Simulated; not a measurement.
CaF2:

```
CELL_PARAMETERS angstrom
3.53250 0.00000 0.00000
0.00000 4.16744 0.00000
0.00000 0.00000 5.97778
ATOMIC_POSITIONS crystal
Ca 0.00000 0.85503 0.20191
Ca 0.00000 0.14497 0.70191
F 0.50000 0.91036 0.48008
F 0.00000 0.36682 0.35101
F 0.00000 0.63318 0.85101
F 0.50000 0.08964 0.98008
```

The cell comes from a database or a generator and needn't be the stable form of this composition.

Base run:

| Item | Value |
| --- | --- |
| Program | unnamed code |
| Functional | PBEsol |
| Potentials or basis | all-electron LAPW, scalar-relativistic |
| Cutoff | 271 eV (chosen from the basis error) |
| Basis error allowed | 0.002 eV/atom |
| k mesh | 8 × 7 × 5 |
| Occupations | fermi-dirac, width 0.05 eV |
| Spin | no spin polarisation |

Its results: band gap on the k mesh 6.16 eV, indirect (least direct gap 6.54 eV); pressure -3.6 GPa; largest force 0.112 eV/Å.

**Question.** The run is repeated on the same cell with these changes: functional from PBEsol to r2SCAN. What comes out?

**Answer.** Band gap on the k mesh 6.95 eV, indirect (least direct gap 7.32 eV); pressure -3.0 GPa; largest force 0.081 eV/Å.

r2SCAN gives the wider gap, since meta-GGAs in the generalised Kohn-Sham scheme recover part of the derivative discontinuity.

Wall-clock times with 6 atoms in the input: r2SCAN band structure, 54 s; PBEsol band structure, 55 s. They ran on 4 threads of Intel Xeon at 2.5 GHz (Skylake/Cascade Lake). Launch command: `dft run input.yaml --threads 4 --pin off --max-ram 12288MiB --backend cpu --events-out ev --progress --plain --runs-dir out`. This isn't a like-for-like benchmark. The hosts were shared, and the program was a development build.
